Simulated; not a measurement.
Relaxing YAl3

These are results of DFT PBE, scalar-relativistic, plane waves, PAW, not measurements. Cutoff 420 eV, Γ-centred k mesh, Gaussian smearing, no spin polarisation in the final step.

A relaxed cell is given with its space group left out.

```yaml
crystal:
  lattice:
    - [3.10418, 1.79220, 7.03975]
    - [-3.10418, 1.79220, 7.03975]
    - [0.00000, -3.58440, 7.03975]
  atoms:
    - { symbol: Y, position: [0.78225, 0.78225, 0.78225] }
    - { symbol: Y, position: [0.21775, 0.21775, 0.21775] }
    - { symbol: Y, position: [0.00000, 0.00000, 0.00000] }
    - { symbol: Al, position: [0.70247, 0.70247, 0.26420] }
    - { symbol: Al, position: [0.70247, 0.26420, 0.70247] }
    - { symbol: Al, position: [0.26420, 0.70247, 0.70247] }
    - { symbol: Al, position: [0.50000, 0.50000, 0.00000] }
    - { symbol: Al, position: [0.00000, 0.50000, 0.50000] }
    - { symbol: Al, position: [0.50000, 0.00000, 0.50000] }
    - { symbol: Al, position: [0.29753, 0.73580, 0.29753] }
    - { symbol: Al, position: [0.29753, 0.29753, 0.73580] }
    - { symbol: Al, position: [0.73580, 0.29753, 0.29753] }
```

Energies over the elements count from the elements' standard structures at the same level, with no empirical corrections.

What space group does it have?

R-3m (No. 166). Conventional cell: a = 6.208 Å, c = 21.119 Å. Y on Wyckoff site c (2 atoms of the primitive cell) is coordinated by 12 Al at 3.03–3.11 Å; Y on Wyckoff site a (1 atom of the primitive cell) is coordinated by 12 Al at 3.08–3.10 Å; Al on Wyckoff site h (6 atoms of the primitive cell) has 6 Al at 2.72–2.88 Å, 4 Y at 3.03–3.11 Å and 2 Al at 3.49 Å; around Al on Wyckoff site e (3 atoms of the primitive cell) lie 4 Al at 2.88 Å, 4 Y at 3.03–3.10 Å and 4 Al at 3.10 Å.

What is its formation energy per atom?

-0.44 eV/atom.

Is it a metal?

Yes, bands cross the Fermi level on the 6×6×6 mesh.

The final run used a 6×6×6 mesh on its 12-atom cell and 0.10 eV smearing. The k mesh leaves about 4 meV/atom of noise in metals.

Cost: 2 runs of about 2.2 core-minutes in all, on Arm Neoverse V1 (shared hosts).